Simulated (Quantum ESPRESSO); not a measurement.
A run of Quantum ESPRESSO 7.5 is set up as follows.

The input run.py:

```python
import numpy as np
from ase.calculators.espresso import Espresso, EspressoProfile
from ase.io import read

atoms = read('POSCAR')

input_data = {
    'control': {'calculation': 'scf', 'prefix': 'pwscf', 'outdir': './tmp', 'tprnfor': True, 'tstress': True, 'disk_io': 'nowf'},
    'system': {'ecutwfc': 55.0, 'ecutrho': 440.0, 'nbnd': 15, 'occupations': 'smearing', 'smearing': 'fd', 'degauss': 0.00367493},
    'electrons': {'conv_thr': 4e-10, 'electron_maxstep': 120, 'mixing_beta': 0.5},
}
pseudopotentials = {'S': 's_pbe_v1.4.uspp.F.UPF', 'Zr': 'Zr_pbe_v1.uspp.F.UPF'}
profile = EspressoProfile(command='pw.x', pseudo_dir='pseudo')
dft = Espresso(profile=profile, input_data=input_data, pseudopotentials=pseudopotentials, kpts=(9, 9, 9), koffset=(0, 0, 0))
atoms.calc = dft

print(f'energy {atoms.get_potential_energy():.8f} eV')
print('forces (eV/A)')
print(np.round(atoms.get_forces(), 6))
print('stress (eV/A^3, Voigt)')
print(np.round(atoms.get_stress(), 8))
print(f'Fermi level {dft.get_fermi_level():.4f} eV')
```

POSCAR

```
ZrS
1.0
    0.0000000000      2.6250000000      2.6250000000
    2.6250000000      0.0000000000      2.6250000000
    2.6250000000      2.6250000000      0.0000000000
Zr S
1 1
Direct
    0.0000000000      0.0000000000      0.0000000000
    0.5000000000      0.5000000000      0.5000000000
```

Potentials or basis: SSSP 1.3 efficiency PBE.

The run is started by

```console
$ OMP_NUM_THREADS=1 python run.py
```

What does it give for the pressure?

-1.8 GPa.

Estimate the band gap on the k mesh.

none (metal or under the smearing width).

The PBE single point behind this (2 atoms in its input) took 33 s of wall time on one thread of Intel Xeon Platinum 8259CL (Skylake/Cascade Lake). The host was shared, so the time is rough.
